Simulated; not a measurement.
**GaNi3: convergence with n extra bands**

Input of the first run (n extra bands 1); the others differ in this setting and in those tied to it:

Contents of input.yaml:

```yaml
crystal:
  lattice:
    - [-1.82261616, 1.82261616, 3.32867006]
    - [1.82261616, -1.82261616, 3.32867006]
    - [1.82261616, 1.82261616, -3.32867006]
  atoms:
    - { symbol: Ga, position: [0.0, 0.0, 0.0] }
    - { symbol: Ni, position: [0.5, 0.5, 0.0], spin: 1.0 }
    - { symbol: Ni, position: [0.25, 0.75, 0.5], spin: 1.0 }
    - { symbol: Ni, position: [0.75, 0.25, 0.5], spin: 1.0 }
hamiltonian:
  xc: r2scan
  pseudopotentials: { kind: paw }
magnetization:
  spin_polarized: true
kpoints:
  mp_grid: { grid: [9, 9, 9] }
scf:
  occupations: { method: fermi_dirac, width: 0.05 }
  n_extra_bands: 1
output:
  forces: true
  stress: true
  eigenvalues: true
```

Potentials or basis: built-in PAW.

The run is started by

```bash
$ dft run input.yaml --threads 2 --pin off --max-ram 5632MiB --backend cpu --events-out ev --progress --plain --runs-dir out
```

The cell comes from a database or a generator and needn't be the stable form of this composition.

Hardware: 2 threads of Intel(R) Xeon(R) 6975P-C (Granite Rapids) (shared host).

```
n extra bands  energy less the tightest run, at zero smearing (meV/atom)  SCF cycles  CPU time (s)  peak memory (GiB)
            1                                                       0.00          26            39               0.72
            2                                                       0.00          21            32                0.7
            4                                                       0.00          23            36               0.73
            8                                                       0.00          22            39               0.74
           16                                                       0.00          25            47               0.79
           32                                                       0.00          25            62               0.84
```

Against the tightest run, the energy stays within 1 meV/atom from 1 on. The tightest run that finished is the yardstick and may itself not be fully converged.

Caveat, for the tightest run too: the magnetic or orbital state may not be the lowest.
